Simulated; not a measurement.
# CuCl (P6_3mc): further runs, part 2 of 2

### Step 4. Band structure, PBEsol

input.yaml

```yaml
crystal:
  lattice:
    - [3.91, 0.0, 0.0]
    - [-1.955, 3.3861593288, 0.0]
    - [0.0, 0.0, 6.42]
  atoms:
    - { symbol: Cu, position: [0.6666666667, 0.3333333333, 0.5] }
    - { symbol: Cu, position: [0.3333333333, 0.6666666667, 0.0] }
    - { symbol: Cl, position: [0.6666666667, 0.3333333333, 0.885] }
    - { symbol: Cl, position: [0.3333333333, 0.6666666667, 0.385] }
kpoints:
  mp_grid: { grid: [8, 8, 4] }
  band_path:
    path:
      - [0.0, 0.0, 0.0]
      - [0.5, 0.0, 0.0]
      - [0.3333333333, 0.3333333333, 0.0]
      - [0.0, 0.0, 0.0]
      - [0.0, 0.0, 0.5]
      - [0.5, 0.0, 0.5]
      - [0.3333333333, 0.3333333333, 0.5]
      - [0.0, 0.0, 0.5]
    npoints: 10
scf:
  occupations: { method: fermi_dirac, width: 0.05 }
hamiltonian:
  xc: pbesol
  pseudopotentials: { kind: all_electron, datasets: crystal }
output:
  forces: true
  stress: true
  eigenvalues: true
  elf: true
  volumetric_format: npy
```

Potentials or basis: all-electron PAW datasets made for the crystal.

Started as:

```sh
$ dft run input.yaml --threads 2 --pin off --max-ram 8192MiB --backend cpu --events-out ev --progress --plain --runs-dir out
```

The program printed:

```text
Warning: RAYON_NUM_THREADS=2 ignored (pool sized by the plan → 2); use --threads N
hamiltonian.pseudopotentials.datasets: crystal makes datasets for this crystal and solves the spheres of its atoms anew in each pass: cutoff 280.0 eV, the density's 1120.0 eV; for an error of 0.50 meV an atom under PBE, 2.0 meV for the cell; an energy difference from a run of another recipe may be off by several times the error for the cell, under r2SCAN by more, where some 0.1 meV an atom stays at smaller errors; Cl in spheres of 1.106 Å, 7 of its electrons in bands; Cu in spheres of 1.265 Å, 11 of its electrons in bands, 8 on its site; only band paths and densities of states list, in semicore columns, the levels of the semicore shells that are solved separately: 3s of Cu, 3p of Cu
Engine: dft, x86_64-unknown-linux-gnu
Pseudopotentials: kind: all_electron
Pseudopotential: Cu, paw, valence charge 19, recommended cutoff 280 eV (normal), crystal/all_electron/pbesol/scalar/gaussian/Cu, Koelling and Harmon's equation, gaussian nucleus
Pseudopotential: Cl, paw, valence charge 7, recommended cutoff 280 eV (normal), crystal/all_electron/pbesol/scalar/gaussian/Cl, Koelling and Harmon's equation, gaussian nucleus
Functional definition: PBEsol
  exchange = pbesol_x
  correlation = pbesol_c
Crystal: 4 atoms, lattice volume = 85.000 Å³
Basis set: ecut = 280 eV, 917 PW (Γ), exchange–correlation on 48×48×72 points (8 copies of the dense FFT grid, shifted against one another)
Bands: 22, of which v1, the nominal top of the filled ones, is band 18 counted from 1 (17 counted from 0)
Symmetry: 12 space group operations
Space group: P63mc (ITA 186), of the structure as read, at distance tolerance 4.4e-5 Å
k-points: 30 of 256 (time reversal used)
Non-local potential: Cu, projectors of the file, l = 0: 1, l = 1: 1, l = 2: 2
Non-local potential: Cl, projectors of the file, l = 0: 1, l = 1: 1, l = 2: 2
PAW form: soft (Blöchl's): semilocal exchange-correlation on the pseudo side does not see the compensation charge
PAW one-centre angular grid: Cu, 590 points (default); XC on its mesh's 1897 points in the sphere
PAW one-centre angular grid: Cl, 110 points (default); XC on its mesh's 1909 points in the sphere
Initial density: superposition of atomic densities (neutral atoms: chi_scale 0, normalization atom)
Initial wavefunctions: pseudopotential atomic-orbital guess
Functional: x = pbesol(κ = 0.804, μ = 0.12345679012345678), c = pbesol(β = 0.046)
iter 1 solved again at ethr=4.94e-3 eV; its pass at ethr=1.00e-1 eV (dr2=1.78e0 eV) is discarded
SCF iter   1: F=—  HF=-115076.066606 eV  |F-HF|=—  |Δ(HF+E_count)|=         —  Δρ=3.96e-2  dr2=1.63e0  ethr=4.94e-3  ⟨swp⟩=3.6  Hψ=3465  notcnv=0
preconditioner: auto → Resta (q_TF=auto, 2.364 Å⁻¹)  ε∞=10.1  [insulator: Δε(μ)=0.215 eV  Ē_g=8.022 eV  σ=0.050 eV  W_gap=0.76  n_scr=22 (ndim 8)  ℏωp=24.2 eV  f_vac=0.039  D(μ)=0.23/eV (n_scr^D=0)  ε∞_Penn≈10.1]
SCF iter   2: F=—  HF=-115075.972083 eV  |F-HF|=—  |Δ(HF+E_count)|=   9.45e-2  Δρ=1.86e-2  dr2=2.02e-1  ethr=4.52e-3  ⟨swp⟩=3.7  Hψ=1766  notcnv=0
SCF iter   3: F=—  HF=-115075.763454 eV  |F-HF|=—  |Δ(HF+E_count)|=   2.09e-1  Δρ=1.34e-2  dr2=1.75e-1  ethr=5.62e-4  ⟨swp⟩=4.1  Hψ=1882  notcnv=0  defer=1
iter 4 solved again at ethr=4.21e-5 eV; its pass at ethr=4.86e-4 eV (dr2=1.52e-2 eV) is discarded
SCF iter   4: F=—  HF=-115075.731187 eV  |F-HF|=—  |Δ(HF+E_count)|=   3.23e-2  Δρ=4.05e-3  dr2=1.47e-2  ethr=4.21e-5  ⟨swp⟩=2.5  Hψ=2887  notcnv=0  defer=1
SCF iter   5: F=—  HF=-115075.732134 eV  |F-HF|=—  |Δ(HF+E_count)|=   9.47e-4  Δρ=2.56e-3  dr2=4.62e-3  ethr=4.08e-5  ⟨swp⟩=3.0  Hψ=1430  notcnv=0
SCF iter   6: F=—  HF=-115075.733975 eV  |F-HF|=—  |Δ(HF+E_count)|=   1.84e-3  Δρ=1.26e-3  dr2=1.35e-3  ethr=1.28e-5  ⟨swp⟩=2.2  Hψ=1230  notcnv=0  defer=1
SCF iter   7: F=—  HF=-115075.734025 eV  |F-HF|=—  |Δ(HF+E_count)|=   4.95e-5  Δρ=2.09e-4  dr2=5.94e-5  ethr=3.76e-6  ⟨swp⟩=3.0  Hψ=1690  notcnv=0
SCF iter   8: F=—  HF=-115075.734131 eV  |F-HF|=—  |Δ(HF+E_count)|=   1.06e-4  Δρ=1.45e-4  dr2=1.65e-5  ethr=1.65e-7  ⟨swp⟩=3.1  Hψ=1603  notcnv=0
SCF iter   9: F=—  HF=-115075.734136 eV  |F-HF|=—  |Δ(HF+E_count)|=   5.61e-6  Δρ=4.73e-5  dr2=2.05e-6  ethr=4.58e-8  ⟨swp⟩=3.0  Hψ=1321  notcnv=0
SCF iter  10: F=—  HF=-115075.734138 eV  |F-HF|=—  |Δ(HF+E_count)|=   2.08e-6  Δρ=1.32e-5  dr2=2.06e-7  ethr=5.70e-9  ⟨swp⟩=4.0  Hψ=1759  notcnv=0
SCF iter  11: F=-115075.734138 eV  HF=-115075.734138 eV  |F-HF|=5.70e-9  |Δ(HF+E_count)|=   3.58e-8  Δρ=3.38e-6  dr2=1.14e-8  ethr=5.72e-10  ⟨swp⟩=3.0  Hψ=1552  notcnv=0
SCF 1 converged in 11 iterations: F = -115075.734139 eV  dr2 = 1.14e-8
  Residual-converged pass: ⟨swp⟩=3.9  Hψ=1812  notcnv=0  max |occ|·‖R‖ = 6.7e-6 eV (tolerance 6.7e-6 eV)  dr2=1.12e-8  dr2_onsite=1.09e-8  max |Δocc| = 1.2e-10
NSCF: frozen V_eff on 71 k-points
SCF converged after 11 iterations
Free energy (F): -115075.734139 eV
Harris-Foulkes:  -115075.734139 eV  (|F-HF|=5.70e-9)
Internal energy: -115075.733837 eV  (E = F + TS)
E sigma→0 (E₀):  -115075.733988 eV
Entropy (-TS):   -0.000301 eV (-0.075 meV/atom)
Past the cutoff: the bands carry plane waves up to 1.75 times it, of which those up to 1.5 times it add -0.000346 eV an atom, each by itself; the spheres take 0.000388 eV an atom off the energy for waves past 1.75 times it
By the cutoff:   a pressure is off by up to 0.008 GPa (1.2 times the spheres' own share and the shells' term, over an atom's volume, and 0.004 GPa: a bound that held against runs at twice the plane waves)
Past the cutoffs: a stress includes 0.0024 GPa for waves and charges beyond them, in addition to the slope of what the spheres take
In the spheres:  the bands' charges fall short by 3.1e-7 e at most (sound up to 1e-3), those of shells solved beside the bands by 5.0e-8 e (sound up to 5e-4)
Fermi energy:    6.886877 eV
--- Per-component energies (eV) ---
  E_band       = 92.068755
  E_kinetic    = 456.778716
  E_local      = -7860.157998  (includes V_loc(G=0)·N_el)
  E_nonlocal   = 74.635775
  E_hartree    = 3839.185243
  E_xc         = -226.675786
  E_vxc        = -291.360200  (∫ρ·V_xc dr)
  E_paw        = -119562.818740  (= ΣΔE_a)
  E_vpaw       = -13603.062263  (= ΣTr[D̂ρ^β])
  E_ewald      = -5433.555249
  E_smearing   = -0.000301  (= −TS)
  E_closure    = 13636.874201  (closes the sum)
  Σ components = -115075.734139   (vs F -115075.734139, Δ=0.00e0)
  The terms above E_closure are by the made datasets' own strengths, without shells solved beside the bands.
--- Forces (eV/Å), atoms counted from 1 ---
  atom   1  Cu     0.00000000     0.00000000     0.02458933
  atom   2  Cu     0.00000000    -0.00000000     0.02458933
  atom   3  Cl     0.00000000     0.00000000    -0.02458484
  atom   4  Cl    -0.00000000    -0.00000000    -0.02458484
  max |Σ_I F_I| component: 8.99e-6 eV/Å
--- Stress (GPa, compression-positive) ---
       -5.832235       0.000000      -0.000000
       -0.000000      -5.832235      -0.000000
       -0.000000      -0.000000      -5.993647
  P = ⅓ Tr σ = -5.8860 GPa (-58.860 kbar)
  It holds what live shells' own plane waves past their cutoff add
--- Band table (eV; the first three rows and the last of 30) ---
  k-point 0: bands = ["-10.0003", "-9.6280", "0.4810", "1.9080", "1.9080", "1.9635", "1.9635", "2.1533", "5.2468", "5.2468", "5.4244", "5.4244", "5.4916", "6.2464", "6.2464", "6.4471", "6.6727", "6.6727", "7.0122", "9.1095"]
  k-point 1: bands = ["-9.9486", "-9.6856", "0.6749", "1.8305", "1.9146", "1.9146", "1.9538", "1.9538", "5.2789", "5.2789", "5.4061", "5.4061", "5.6166", "6.2017", "6.3007", "6.3007", "6.6038", "6.6038", "7.6544", "9.0530"]
  k-point 2: bands = ["-9.8200", "-9.8200", "1.1945", "1.1945", "1.9327", "1.9327", "1.9327", "1.9327", "5.3492", "5.3492", "5.3492", "5.3492", "5.9005", "5.9005", "6.4451", "6.4451", "6.4451", "6.4451", "8.6101", "8.6101"]
  k-point 29: bands = ["-9.5264", "-9.5264", "0.6087", "0.6087", "1.3710", "1.3710", "2.1017", "2.1017", "5.1904", "5.1904", "5.4168", "5.4168", "5.5440", "5.5440", "5.6690", "5.6690", "5.9296", "5.9296", "10.6574", "10.6574"]
```

Run time: 65 s. Hardware: 2 threads of Intel Xeon at 2.50GHz (Skylake/Cascade Lake), shared host; peak memory 0.8 GiB.

Results:

```yaml
Free_energy: -115075.7341 eV
Pressure: -5.9 GPa
Largest_force: 0.025 eV/Å
Band_gap_on_the_k_mesh: 0.34 eV, direct
Band_gap_along_the_path: 0.34 eV, direct
```

Forces in eV/Å, atoms in the order of the input:
```
Cu   0.000  0.000  0.025
Cu   0.000  0.000  0.025
Cl   0.000  0.000 -0.025
Cl   0.000  0.000 -0.025
```

Stress tensor (GPa, compression positive):
```
-5.83  0.00  0.00
 0.00 -5.83  0.00
 0.00  0.00 -5.99
```

Levels at the corners of the path, in eV from the valence-band top:
```
point  band 14  band 15  band 16  band 17  band 18  band 19  band 20  band 21  band 22
    Γ    -0.43    -0.43    -0.23     0.00     0.00     0.34     2.44     6.38     6.53
    M    -1.18    -1.00    -1.00    -0.58    -0.57     3.11     3.79     4.64     5.44
    K    -0.98    -0.98    -0.98    -0.78    -0.78     4.37     4.37     4.59     6.30
    Γ    -0.43    -0.43    -0.23     0.00     0.00     0.34     2.44     6.38     6.53
    A    -0.77    -0.23    -0.23    -0.23    -0.23     1.94     1.94     5.60     5.60
    L    -1.26    -0.80    -0.80    -0.77    -0.77     3.16     3.16     5.05     5.05
    H    -1.07    -1.06    -1.06    -0.75    -0.75     4.11     4.11     5.58     5.58
    A    -0.77    -0.23    -0.23    -0.23    -0.23     1.94     1.94     5.60     5.60
```

### Step 5. Band structure, PBEsol

input.yaml, as its differences from that of step 4:

```diff
@@ -27,3 +27,6 @@
   xc: pbesol
-  pseudopotentials: { kind: all_electron, datasets: crystal }
+  pseudopotentials:
+    kind: all_electron
+    lapw: { basis_error: 0.002 }
+    dirac_shells: { Cl: ["2p"], Cu: ["2p"] }
 output:
@@ -32,3 +35 @@
   eigenvalues: true
-  elf: true
-  volumetric_format: npy
```

Potentials or basis: all-electron LAPW, inner shells corrected to Dirac's equation.

Started as:

```sh
$ dft run input.yaml --threads 2 --pin off --max-ram 8192MiB --backend cpu --events-out ev --progress --plain --runs-dir out
```

It took 56 s on 2 threads of Intel Xeon at 2.50GHz (Skylake/Cascade Lake), shared host; peak memory 0.42 GiB.

Results (log left out):

| Property | Result |
| --- | --- |
| Free energy | -115078.3101 eV |
| Pressure | -5.9 GPa |
| Largest force | 0.025 eV/Å |
| Band gap on the k mesh | 0.34 eV, direct |
| Band gap along the path | 0.34 eV, direct |

Forces on the atoms (eV/Å):
```
Cu   0.000  0.000  0.025
Cu   0.000  0.000  0.025
Cl   0.000  0.000 -0.025
Cl   0.000  0.000 -0.025
```

Stress tensor (GPa, compression positive):
```
-5.83  0.00  0.00
 0.00 -5.83  0.00
 0.00  0.00 -5.99
```

Levels at the corners of the path, in eV from the valence-band top:
```
point  band 32  band 33  band 34  band 35  band 36  band 37
    Γ    -0.23     0.00     0.00     0.34     2.44     6.38
    M    -1.00    -0.58    -0.57     3.11     3.79     4.64
    K    -0.98    -0.78    -0.78     4.37     4.37     4.59
    Γ    -0.23     0.00     0.00     0.34     2.44     6.38
    A    -0.23    -0.23    -0.23     1.94     1.94     5.60
    L    -0.80    -0.77    -0.77     3.16     3.16     5.05
    H    -1.06    -0.75    -0.75     4.11     4.11     5.58
    A    -0.23    -0.23    -0.23     1.94     1.94     5.60
```

### Step 6. Overview

| potentials or basis | cutoff (eV) | basis error allowed | gap on the mesh (eV) | pressure (GPa) | largest force (eV/Å) |
| --- | --- | --- | --- | --- | --- |
| all-electron LAPW, scalar-relativistic | 256 | 0.002 eV/atom | 0.34 | -5.9 | 0.02 |
| all-electron LAPW, non-relativistic | 256 | 0.002 eV/atom | 0.65 | -4.8 | 0.06 |
| all-electron PAW datasets made for the crystal | 280 | - | 0.34 | -5.9 | 0.02 |
| all-electron LAPW, inner shells corrected to Dirac's equation | 256 | 0.002 eV/atom | 0.34 | -5.9 | 0.02 |

Alike in all rows: task band structure; level PBEsol; no spin polarisation; cell as given; k mesh 8 × 8 × 4; smearing fermi-dirac 0.05 eV.

Compare energies only between runs with the same functional and basis.
